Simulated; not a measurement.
# ThTeO, a database entry at a rescaled volume

```
Th O Te
1.0
     4.17618    0.00000    0.00000
     0.00000    4.17618    0.00000
     0.00000    0.00000    7.65566
Th O Te
2 2 2
Direct
  0.00000 0.50000 0.18000
  0.50000 0.00000 0.82000
  0.00000 0.00000 0.00000
  0.50000 0.50000 0.00000
  0.00000 0.50000 0.63000
  0.50000 0.00000 0.37000
```

The numbers come from plane-wave PAW DFT: PBE, no spin polarisation, 420 eV, 8×8×5 Γ-centred k points, fermi-dirac occupations (width 0.1 eV). Nothing was relaxed.

- Band edges: Within 0.7 eV of the edges, the states project mainly on Te p (67 %) below the gap and on Th d (45 %) and Th f (42 %) above it.
- Charges: Bader charges in e: Th +2.31, Te -0.97, O -1.34. In the mean Th gives up most and O takes most.
- Electronic structure: The gap is 0.13 eV, direct at the points sampled. A semilocal functional usually gives too small a gap.
- Forces: The largest is on Th1 (and as large on other atoms): 1.58 eV/Å, components (0.00, 0.00, -1.58). It makes 57° with the line to a nearest neighbour, O3 at 2.50 Å.
- Stress: The pressure is -3.6 GPa (compression positive), so with the atoms held at these fractions the cell would first shrink; the forces are large, so a full relaxation may end otherwise.
- Formation energy: -2.58 eV an atom against the elements' usual phases (free molecules for gases, crystals otherwise, with no correction for O₂ or N₂), so it is bound against them; other compounds may still compete. Relaxing would lower it.
- Contacts: Th–O at 2.50 Å: least valence density 0.40 e/Å³ and ELF 0.23 there. Te–Th at 3.29 Å: least valence density 0.23 e/Å³ and ELF 0.30 there. Te–O at 3.52 Å: least valence density 0.09 e/Å³ and ELF 0.10 there, a closed-shell (ionic or weak) contact. Both are smooth PAW fields, read partly inside the augmentation spheres.

Origin: a database entry at a rescaled volume. Caveats: no spin-orbit coupling, which can shift this gap by tenths of an eV; atoms or cell far from equilibrium; the gap is not wide against the smearing.

The run behind this (6 atoms in its input) took 70 s of wall time on one thread (processor not recorded). The program was a development build.
